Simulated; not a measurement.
Space group R3m:H (No. 160). a = 4.058 Å, b = 4.058 Å, c = 10.523 Å, α = 90.00°, β = 90.00°, γ = 120.00°
| atom | site | symmetry | x | y | z |
| --- | --- | --- | --- | --- | --- |
| Sb | 3a | 3m | 0.6667 | 0.3333 | 0.0996 |
| As | 3a | 3m | 0.0000 | 0.0000 | 0.2337 |

Equation of state of this SbAs structure (not necessarily the ground state), with shape and atoms relaxed at each volume where symmetry leaves them free. It has no gap at any of these volumes. All numbers below come from DFT PBEsol, scalar-relativistic, plane waves, PAW.

Plane waves to 420 eV, a k mesh through Γ of 12×12×12 on the computed 2-atom cell and Gaussian smearing (0.10 eV); no spin polarisation.

| V (Å³/atom) | E − E(largest V) (meV/atom) | P (GPa) |
| --- | --- | --- |
| 23.508 | 4.29 | 3.70 |
| 24.258 | -8.18 | 1.65 |
| 25.009 | -11.90 | 0.00 |
| 25.759 | -8.68 | -1.36 |
| 26.509 | 0.00 | -2.39 |

Question: Fit a third-order Birch–Murnaghan equation to E(V).

Answer: V0 = 25.01 Å³/atom, B0 = 49 GPa, B0' = 6.8.

Spin-orbit coupling is left out, which matters for the bands of heavy elements.

Wall times with 2 atoms in the input, where recorded: PBEsol fixed-volume relaxation (4 runs), 2.4 to 2.9 min each; PBEsol cell relaxation, 4.7 min. They ran on one thread of Intel Xeon at 2.5 GHz (Skylake/Cascade Lake). This isn't a like-for-like benchmark. The hosts were shared with other jobs. The program was a development build.
